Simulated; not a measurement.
## ⁴⁹Ti nuclear quadrupole resonance in Ti6O

Cell: a computed structure from the Materials Project (it need not be an observed phase).

Space group P-31c (No. 163); a = 5.1053, c = 9.4549 Å, γ = 120.00°.

```
site  Wyckoff  site symmetry       x       y       z
  Ti      12i              1  0.6682  0.6638  0.3812
   O       2d            3.2  0.6667  0.3333  0.2500
```

One atom of each set is listed.

All values are calculated (DFT, PBE, plane waves and PAW, scalar-relativistic, 420 eV cutoff, Γ-centred 8×8×4 k-points, Fermi–Dirac smearing 0.05 eV), not measured.

⁴⁹Ti: I = 7/2, Q = 247.0 mb (year-2017 value). Static lattice, zero field.

Task: Predict the zero-field ⁴⁹Ti lines of each site.

Result: For I = 7/2 and η = 0 the lines are |C_Q|/14 times 1, 2 and 3; η shifts the lowest up most. At large η the states mix, and weaker lines appear at sums of the main ones; lines under 5 % of the strongest are left out.

| site | atoms | V_zz (10²¹ V/m²) | C_Q (MHz) | η | line frequencies (MHz) |
| --- | --- | --- | --- | --- | --- |
| Ti | 12 | -2.52 | -15.1 | 0.44 | 1.66, 2.01, 3.17, 3.67 |

Task: And for Ti-47 (I = 5/2, Q = 302.0 mb) on Ti?

Result: C_Q scales with Q to -18.4 MHz, with lines at 3.30, 5.34 MHz.

The run finds no gap above 0.1 eV (a metal, or nearly one), so the gradients can move by 10 % or more with the k-mesh. Semilocal functionals can leave a metal where correlation in the d or f shell opens a gap in the real compound, and that would change the values at and beside Ti.

The run behind this (14 atoms in its input) took 29 s (wall time) on one thread of Intel Xeon 6975P-C (Granite Rapids). Launch command: `dft run input.yaml --threads 1 --pin off --max-ram 2560MiB --backend cpu --events-out ev --progress --plain --runs-dir out`. The host was shared, so the time is rough. The program was a development build.
